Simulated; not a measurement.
# ReSe2 (P-1): further runs

One crystal, ReSe2, is run at these levels: PBE, RPBE, exchange-only PBE; tasks: band structure, single point, equation of state.

Program: an electronic-structure code. These are calculated values, not measurements. Logs are shortened: lines on timing, memory, paths and dates and some standing lists are left out, and cuts for length are marked.

## Step 1: Starting point

The typed cell holds 12 atoms: a = 6.606 Å, b = 6.720 Å, c = 6.727 Å, α = 91.82°, β = 104.93°, γ = 118.93°.

## Step 2: Band structure, PBE

input.yaml

```yaml
crystal:
  lattice:
    - [6.6065, 0.0, 0.0]
    - [-3.2505440691, 5.881070261, 0.0]
    - [-1.7331874072, -1.2020717223, 6.3879812794]
  atoms:
    - { symbol: Re, position: [0.2526, 0.6973, 0.5057] }
    - { symbol: Re, position: [0.7474, 0.3027, 0.4943] }
    - { symbol: Re, position: [0.6962, 0.698, 0.5063] }
    - { symbol: Re, position: [0.3038, 0.302, 0.4937] }
    - { symbol: Se, position: [0.0107, 0.8779, 0.2911] }
    - { symbol: Se, position: [0.9893, 0.1221, 0.7089] }
    - { symbol: Se, position: [0.017, 0.638, 0.778] }
    - { symbol: Se, position: [0.983, 0.362, 0.222] }
    - { symbol: Se, position: [0.5125, 0.64, 0.7772] }
    - { symbol: Se, position: [0.4875, 0.36, 0.2228] }
    - { symbol: Se, position: [0.5107, 0.8779, 0.2911] }
    - { symbol: Se, position: [0.4893, 0.1221, 0.7089] }
hamiltonian:
  xc: pbe
  pseudopotentials: { kind: paw }
kpoints:
  mp_grid: { grid: [5, 5, 4] }
  band_path:
    path:
      - [[0.0, 0.0, -0.5], [0.0, 0.0, 0.0], [0.0, 0.5, 0.0]]
      - [[0.0, 0.5, -0.5], [0.0, 0.0, 0.0], [0.5, -0.5, 0.0]]
      - [[0.5, -0.5, -0.5], [0.0, 0.0, 0.0], [0.5, 0.0, 0.0]]
      - [[0.5, 0.0, -0.5], [0.0, 0.0, 0.0]]
    npoints: 10
scf:
  occupations: { method: fermi_dirac, width: 0.05 }
  n_extra_bands: 30
output:
  forces: true
  stress: true
  eigenvalues: true
  fatbands: true
```

Potentials or basis: built-in PAW.

On the command line:

```sh
> dft run input.yaml --threads 2 --pin off --max-ram 5120MiB --backend cpu --events-out ev --progress --plain --runs-dir out
```

Log:

```text
Warning: RAYON_NUM_THREADS=2 ignored (pool sized by the plan → 2); use --threads N
scf.n_extra_bands = 30 over 94 filled bands (N_el = 188.0): the run solves 124 bands
[... 79 lines left out ...]
  k-point 1: bands = ["-67.7122", "-67.6777", "-67.6763", "-67.6735", "-35.7143", "-35.7125", "-35.7095", "-35.7091", "-35.7031", "-35.7029", "-35.6798", "-35.6784", "-35.6735", "-35.6732", "-35.5541", "-35.5539", "-35.5538", "-35.5537", "-35.5314", "-35.5306", "-35.5240", "-35.5239", "-35.5154", "-35.5152", "-35.4408", "-35.4404", "-35.4301", "-35.4298", "-35.3825", "-35.3811", "-35.3712", "-35.3711", "-35.3498", "-35.3497", "-35.0023", "-35.0022", "-35.0009", "-35.0007", "-34.9648", "-34.9645", "-34.9541", "-34.9533", "-34.9431", "-34.9425", "-29.9071", "-29.8666", "-29.7860", "-29.6914", "-29.6640", "-29.6383", "-29.6016", "-29.5827", "-29.5593", "-29.5030", "-29.4722", "-29.3607", "-2.7418", "-1.5720", "-1.1206", "-0.8819", "-0.7939", "-0.4987", "-0.1391", "-0.0112", "5.3945", "5.4547", "5.4853", "5.9462", "6.9657", "7.1214", "7.3271", "7.4984", "7.7595", "8.2785", "8.6105", "8.6442", "8.7810", "8.8237", "8.9414", "9.1936", "9.4577", "9.5522", "9.8473", "9.9506", "10.1672", "10.6901", "10.8847", "10.9512", "11.0145", "11.5815", "11.6721", "12.0637", "12.3411", "12.3650", "13.4675", "14.0082", "14.0316", "14.1644", "14.4229", "14.6559", "14.9650", "15.2947", "15.5229", "15.7807", "15.8517", "15.9794", "16.1420", "16.3536", "16.8607", "16.9914", "17.3587", "17.8084", "18.5321", "19.0104", "19.4528", "19.6814", "19.9118", "20.2548", "20.4605", "20.7422", "20.9225", "21.2344", "22.2112", "22.6972"]
  k-point 2: bands = ["-67.7122", "-67.6777", "-67.6763", "-67.6735", "-35.7143", "-35.7124", "-35.7094", "-35.7091", "-35.7031", "-35.7029", "-35.6797", "-35.6785", "-35.6734", "-35.6734", "-35.5541", "-35.5539", "-35.5538", "-35.5537", "-35.5312", "-35.5308", "-35.5240", "-35.5239", "-35.5155", "-35.5152", "-35.4408", "-35.4404", "-35.4301", "-35.4298", "-35.3825", "-35.3811", "-35.3712", "-35.3711", "-35.3498", "-35.3497", "-35.0023", "-35.0022", "-35.0009", "-35.0007", "-34.9648", "-34.9645", "-34.9541", "-34.9533", "-34.9431", "-34.9425", "-29.9071", "-29.8666", "-29.7860", "-29.6914", "-29.6640", "-29.6383", "-29.6016", "-29.5827", "-29.5593", "-29.5030", "-29.4722", "-29.3607", "-2.6349", "-1.7002", "-1.0977", "-0.9122", "-0.8188", "-0.5040", "-0.1363", "-0.0239", "5.3433", "5.3791", "5.5215", "6.4629", "7.0395", "7.0850", "7.3317", "7.3825", "7.9058", "8.2252", "8.5398", "8.5701", "8.8065", "8.8139", "9.0730", "9.2267", "9.2502", "9.5597", "9.6339", "9.9077", "10.1354", "10.7090", "10.8023", "10.9275", "11.0508", "11.6522", "11.8046", "11.8360", "12.2939", "12.3810", "13.3275", "14.0226", "14.0241", "14.0993", "14.4251", "14.5401", "14.9488", "15.5149", "15.5645", "15.8105", "15.9215", "15.9844", "16.2652", "16.3219", "16.4598", "17.2475", "17.4669", "17.7074", "18.4111", "18.9978", "19.6780", "19.9884", "20.1662", "20.3400", "20.4564", "20.5339", "20.9542", "21.8382", "21.9609", "22.2404"]
  k-point 50: bands = ["-67.7116", "-67.6810", "-67.6744", "-67.6727", "-35.7142", "-35.7124", "-35.7095", "-35.7091", "-35.7031", "-35.7029", "-35.6798", "-35.6784", "-35.6735", "-35.6732", "-35.5541", "-35.5539", "-35.5538", "-35.5537", "-35.5314", "-35.5306", "-35.5240", "-35.5239", "-35.5154", "-35.5152", "-35.4408", "-35.4404", "-35.4301", "-35.4298", "-35.3825", "-35.3811", "-35.3712", "-35.3712", "-35.3498", "-35.3497", "-35.0023", "-35.0022", "-35.0009", "-35.0007", "-34.9648", "-34.9645", "-34.9541", "-34.9533", "-34.9431", "-34.9425", "-29.8962", "-29.8577", "-29.7483", "-29.7029", "-29.6730", "-29.6624", "-29.6007", "-29.5905", "-29.5788", "-29.4844", "-29.4767", "-29.3627", "-2.3762", "-1.4966", "-1.3023", "-1.0201", "-0.8846", "-0.6572", "-0.3612", "0.0058", "5.9863", "6.1133", "6.1515", "6.4893", "6.7959", "6.9640", "7.2612", "7.5909", "7.8173", "7.9763", "8.2940", "8.3440", "8.5009", "8.7190", "8.9488", "9.2679", "9.2828", "9.4081", "9.6942", "9.8260", "10.2192", "10.3424", "10.5195", "10.8912", "11.0078", "11.2449", "11.3936", "11.6358", "12.1828", "12.3267", "13.4096", "13.8351", "13.9817", "14.2159", "14.2777", "14.5891", "14.6292", "14.7667", "14.9645", "15.2704", "15.6337", "15.9259", "16.1871", "16.3794", "17.7206", "18.3143", "18.4190", "18.8698", "19.9077", "20.0440", "20.2537", "20.6341", "20.8486", "21.1475", "21.2841", "21.3877", "21.4658", "21.5993", "21.6977", "22.0524"]
```

Run time: 2.2 min. Hardware: 2 threads of Arm Neoverse V1, shared host; peak memory 1.3 GiB.

Results:

```yaml
Free_energy: -87228.2994 eV
Pressure: 7.3 GPa
Largest_force: 2.955 eV/Å
Band_gap_on_the_k_mesh: 0.72 eV, indirect (least direct gap 0.89 eV)
Band_gap_along_the_path: 0.71 eV, indirect (least direct gap 0.95 eV)
```

Forces on the atoms (eV/Å):
```
Re  -1.258 -0.956 -0.964
Re   1.258  0.956  0.964
Re   1.549  0.946  0.171
Re  -1.549 -0.946 -0.171
Se   0.142 -0.562  0.402
Se  -0.142  0.562 -0.402
Se  -0.305  0.534 -0.765
Se   0.305 -0.534  0.765
Se   0.623 -0.966  2.722
Se  -0.623  0.966 -2.722
Se  -0.400  1.431 -1.735
Se   0.400 -1.431  1.735
```

Stress tensor (GPa, compression positive):
```
 5.38 -1.19  1.29
-1.19  7.36 -2.65
 1.29 -2.65  9.21
```

Levels at the corners of the path, in eV from the valence-band top:
| point | band 91 | band 92 | band 93 | band 94 | band 95 | band 96 | band 97 | band 98 |
| --- | --- | --- | --- | --- | --- | --- | --- | --- |
| X | -0.77 | -0.74 | -0.28 | -0.19 | 0.75 | 1.45 | 1.45 | 1.53 |
| Γ | -0.93 | -0.35 | -0.23 | -0.19 | 1.07 | 1.43 | 1.44 | 1.65 |
| Y | -1.42 | -1.05 | -0.66 | -0.23 | 1.11 | 1.12 | 1.31 | 1.59 |
| L | -1.39 | -0.77 | -0.53 | -0.40 | 0.98 | 1.29 | 1.34 | 1.56 |
| Γ | -0.93 | -0.35 | -0.23 | -0.19 | 1.07 | 1.43 | 1.44 | 1.65 |
| Z | -0.95 | -0.87 | -0.82 | -0.49 | 0.71 | 1.14 | 1.34 | 1.38 |
| N | -1.40 | -0.97 | -0.72 | -0.34 | 0.84 | 1.21 | 1.30 | 1.66 |
| Γ | -0.93 | -0.35 | -0.23 | -0.19 | 1.07 | 1.43 | 1.44 | 1.65 |
| M | -1.22 | -1.15 | -0.63 | -0.20 | 0.95 | 1.11 | 1.21 | 1.39 |
| R | -0.92 | -0.89 | -0.51 | -0.06 | 1.12 | 1.16 | 1.23 | 1.40 |
| Γ | -0.93 | -0.35 | -0.23 | -0.19 | 1.07 | 1.43 | 1.44 | 1.65 |

Caveat: spin-orbit coupling is left out, which moves the levels of the heavy elements; forces of over 1 eV/Å show positions far from the minimum, so gaps and moduli don't describe the material at rest. As with any semilocal functional, this PBE gap is likely too small.

## Step 3: Band structure, RPBE

input.yaml: that of step 2 with these lines changed.

```diff
@@ -19,3 +19,3 @@
 hamiltonian:
-  xc: pbe
+  xc: rpbe
   pseudopotentials: { kind: paw }
@@ -37,2 +37,6 @@
   eigenvalues: true
-  fatbands: true
+  fatbands: false
+  write_density: true
+  write_potential: true
+  elf: true
+  volumetric_format: npy
```

Potentials or basis: built-in PAW.

On the command line:

```sh
> dft run input.yaml --threads 2 --pin off --max-ram 5120MiB --backend cpu --events-out ev --progress --plain --runs-dir out
```

Wall time 1.8 min (2 threads of Arm Neoverse V1, shared host); peak memory 1.8 GiB.

Results (log left out):

| Item | Value |
| --- | --- |
| Free energy | -87327.8960 eV |
| Pressure | 9.7 GPa |
| Largest force | 3.067 eV/Å |
| Band gap on the k mesh | 0.74 eV, indirect (least direct gap 0.90 eV) |
| Band gap along the path | 0.73 eV, indirect (least direct gap 0.95 eV) |

Forces in eV/Å, atoms in the order of the input:
```
Re  -1.305 -0.937 -0.965
Re   1.305  0.937  0.965
Re   1.598  0.987  0.175
Re  -1.598 -0.987 -0.175
Se   0.140 -0.562  0.345
Se  -0.140  0.562 -0.345
Se  -0.304  0.553 -0.691
Se   0.304 -0.553  0.691
Se   0.627 -0.972  2.840
Se  -0.627  0.972 -2.840
Se  -0.401  1.463 -1.825
Se   0.401 -1.463  1.825
```

Stress tensor (GPa, compression positive):
```
 7.83 -1.20  1.31
-1.20  9.79 -2.69
 1.31 -2.69 11.62
```

Levels at the corners of the path, in eV from the valence-band top:
| point | band 90 | band 91 | band 92 | band 93 | band 94 | band 95 | band 96 | band 97 | band 98 | band 99 |
| --- | --- | --- | --- | --- | --- | --- | --- | --- | --- | --- |
| X | -0.92 | -0.77 | -0.74 | -0.28 | -0.19 | 0.76 | 1.45 | 1.46 | 1.53 | 1.87 |
| Γ | -1.24 | -0.93 | -0.34 | -0.23 | -0.19 | 1.07 | 1.44 | 1.45 | 1.65 | 1.84 |
| Y | -1.67 | -1.42 | -1.06 | -0.66 | -0.24 | 1.13 | 1.14 | 1.32 | 1.62 | 1.63 |
| L | -1.51 | -1.39 | -0.78 | -0.54 | -0.40 | 1.00 | 1.30 | 1.36 | 1.58 | 1.79 |
| Γ | -1.24 | -0.93 | -0.34 | -0.23 | -0.19 | 1.07 | 1.44 | 1.45 | 1.65 | 1.84 |
| Z | -1.41 | -0.96 | -0.86 | -0.83 | -0.48 | 0.73 | 1.17 | 1.36 | 1.40 | 1.78 |
| N | -1.52 | -1.40 | -0.97 | -0.72 | -0.34 | 0.86 | 1.23 | 1.31 | 1.67 | 1.71 |
| Γ | -1.24 | -0.93 | -0.34 | -0.23 | -0.19 | 1.07 | 1.44 | 1.45 | 1.65 | 1.84 |
| M | -1.41 | -1.23 | -1.14 | -0.63 | -0.20 | 0.96 | 1.15 | 1.22 | 1.41 | 1.62 |
| R | -1.54 | -0.92 | -0.90 | -0.51 | -0.06 | 1.14 | 1.17 | 1.26 | 1.41 | 1.68 |
| Γ | -1.24 | -0.93 | -0.34 | -0.23 | -0.19 | 1.07 | 1.44 | 1.45 | 1.65 | 1.84 |

Caveat: spin-orbit coupling is left out, which moves the levels of the heavy elements; the PAW data sets come from PBE, with cores solved anew for the run's functional, which leaves a small shift of forces and pressure; forces of over 1 eV/Å show positions far from the minimum, so gaps and moduli don't describe the material at rest. Expect the measured gap to be larger: semilocal functionals such as RPBE lack the derivative discontinuity.

## Step 4: Single point, exchange-only PBE, 19.44 Å³/atom (volume scaled by 0.94)

input.yaml

```yaml
crystal:
  lattice:
    - [6.4716356272, 0.0, 0.0]
    - [-3.1841878159, 5.7610147321, 0.0]
    - [-1.6978063079, -1.1775327608, 6.257577724]
  atoms:
    - { symbol: Re, position: [0.2526, 0.6973, 0.5057] }
    - { symbol: Re, position: [0.7474, 0.3027, 0.4943] }
    - { symbol: Re, position: [0.6962, 0.698, 0.5063] }
    - { symbol: Re, position: [0.3038, 0.302, 0.4937] }
    - { symbol: Se, position: [0.0107, 0.8779, 0.2911] }
    - { symbol: Se, position: [0.9893, 0.1221, 0.7089] }
    - { symbol: Se, position: [0.017, 0.638, 0.778] }
    - { symbol: Se, position: [0.983, 0.362, 0.222] }
    - { symbol: Se, position: [0.5125, 0.64, 0.7772] }
    - { symbol: Se, position: [0.4875, 0.36, 0.2228] }
    - { symbol: Se, position: [0.5107, 0.8779, 0.2911] }
    - { symbol: Se, position: [0.4893, 0.1221, 0.7089] }
hamiltonian:
  xc: { exchange: pbe, correlation: none }
  pseudopotentials: { kind: paw }
kpoints:
  mp_grid: { grid: [5, 5, 4] }
scf:
  occupations: { method: fermi_dirac, width: 0.05 }
output:
  forces: true
  stress: true
  eigenvalues: true
```

Potentials or basis: built-in PAW.

On the command line:

```sh
> dft run input.yaml --threads 2 --pin off --max-ram 5120MiB --backend cpu --events-out ev --progress --plain --runs-dir out
```

Log:

```text
[... 81 lines left out ...]
  k-point 1: bands = ["-64.9177", "-64.8708", "-64.8677", "-64.8651", "-32.8091", "-32.8069", "-32.8056", "-32.8054", "-32.8001", "-32.7998", "-32.7743", "-32.7724", "-32.7695", "-32.7690", "-32.6139", "-32.6135", "-32.6133", "-32.6130", "-32.5917", "-32.5904", "-32.5830", "-32.5827", "-32.5724", "-32.5722", "-32.5299", "-32.5294", "-32.5154", "-32.5150", "-32.4635", "-32.4616", "-32.4547", "-32.4545", "-32.4288", "-32.4287", "-32.0337", "-32.0336", "-32.0314", "-32.0312", "-31.9916", "-31.9912", "-31.9805", "-31.9793", "-31.9672", "-31.9664", "-27.2596", "-27.2015", "-27.1040", "-26.9854", "-26.9389", "-26.9109", "-26.8720", "-26.8514", "-26.8228", "-26.7614", "-26.7150", "-26.5941", "-0.4647", "0.8489", "1.2993", "1.5159", "1.6573", "1.9982", "2.3446", "2.4756", "7.7361", "7.8107", "7.8350", "8.3774", "9.3912", "9.5498", "9.7917", "9.9711", "10.2160", "10.7889", "11.0805", "11.1214", "11.2466", "11.2919", "11.4218", "11.7018", "11.9864", "12.0845", "12.3990", "12.5290", "12.7505", "13.3004", "13.5206", "13.5673", "13.6456", "14.2173", "14.3125", "14.7403", "15.0452", "15.0607", "16.2409", "16.8192", "16.8507", "16.9921", "17.2628", "17.4994", "17.8394", "18.1958", "18.4266", "18.7223", "18.8026", "18.9377", "19.1208", "19.3338", "19.8389"]
  k-point 2: bands = ["-64.9177", "-64.8708", "-64.8677", "-64.8651", "-32.8091", "-32.8069", "-32.8055", "-32.8054", "-32.8000", "-32.7999", "-32.7741", "-32.7725", "-32.7694", "-32.7691", "-32.6139", "-32.6134", "-32.6133", "-32.6131", "-32.5914", "-32.5907", "-32.5830", "-32.5827", "-32.5724", "-32.5722", "-32.5299", "-32.5294", "-32.5154", "-32.5150", "-32.4635", "-32.4616", "-32.4547", "-32.4545", "-32.4288", "-32.4287", "-32.0337", "-32.0336", "-32.0314", "-32.0312", "-31.9916", "-31.9911", "-31.9805", "-31.9793", "-31.9672", "-31.9664", "-27.2596", "-27.2015", "-27.1040", "-26.9854", "-26.9389", "-26.9109", "-26.8720", "-26.8514", "-26.8228", "-26.7614", "-26.7150", "-26.5941", "-0.3466", "0.7038", "1.3287", "1.4893", "1.6225", "1.9853", "2.3511", "2.4569", "7.6903", "7.7232", "7.8686", "8.9527", "9.4583", "9.5140", "9.7956", "9.8791", "10.3503", "10.7532", "11.0181", "11.0382", "11.2597", "11.2785", "11.5678", "11.7244", "11.7260", "12.1037", "12.1861", "12.4790", "12.7221", "13.3115", "13.4275", "13.5599", "13.6833", "14.2758", "14.4641", "14.5387", "14.9933", "15.0693", "16.0802", "16.8350", "16.8438", "16.9177", "17.2593", "17.3717", "17.8116", "18.4165", "18.4819", "18.7591", "18.8818", "18.9268", "19.2563", "19.2930", "19.4387"]
  k-point 50: bands = ["-64.9170", "-64.8743", "-64.8674", "-64.8627", "-32.8090", "-32.8069", "-32.8055", "-32.8053", "-32.8001", "-32.7998", "-32.7743", "-32.7724", "-32.7694", "-32.7690", "-32.6139", "-32.6135", "-32.6133", "-32.6131", "-32.5917", "-32.5904", "-32.5830", "-32.5827", "-32.5724", "-32.5722", "-32.5300", "-32.5294", "-32.5154", "-32.5150", "-32.4635", "-32.4616", "-32.4547", "-32.4545", "-32.4288", "-32.4287", "-32.0337", "-32.0336", "-32.0315", "-32.0312", "-31.9917", "-31.9912", "-31.9805", "-31.9793", "-31.9672", "-31.9664", "-27.2471", "-27.1879", "-27.0538", "-26.9915", "-26.9614", "-26.9433", "-26.8723", "-26.8617", "-26.8463", "-26.7351", "-26.7219", "-26.5970", "-0.0611", "0.9300", "1.0988", "1.4069", "1.5541", "1.8032", "2.0877", "2.4787", "8.3589", "8.5191", "8.5795", "8.8936", "9.1699", "9.3838", "9.6875", "10.0578", "10.2337", "10.4845", "10.7550", "10.8118", "11.0121", "11.2336", "11.5077", "11.7979", "11.8313", "11.9424", "12.2554", "12.3453", "12.8143", "12.9621", "13.0968", "13.5128", "13.6084", "13.8494", "14.0256", "14.2818", "14.8719", "15.0238", "16.1729", "16.6166", "16.7857", "17.0623", "17.1235", "17.4489", "17.5053", "17.6391", "17.8280", "18.1919", "18.5742", "18.8759", "19.1581", "19.3692", "20.7467"]
```

It took 40 s on 2 threads of Arm Neoverse V1, shared host; peak memory 1.2 GiB.

Results:

```yaml
Free_energy: -86359.8946 eV
Pressure: 36.7 GPa
Largest_force: 6.177 eV/Å
Band_gap_on_the_k_mesh: 0.78 eV, indirect (least direct gap 0.94 eV)
```

Caveat: odd divisions of the mesh miss points on the zone boundary, where band edges often lie, so the gap on the mesh can be too wide; spin-orbit coupling is left out, which moves the levels of the heavy elements; the PAW data sets come from PBE, with cores solved anew for the run's functional, which leaves a small shift of forces and pressure; forces of over 1 eV/Å show positions far from the minimum, so gaps and moduli don't describe the material at rest.

[end of part 1 of 2]
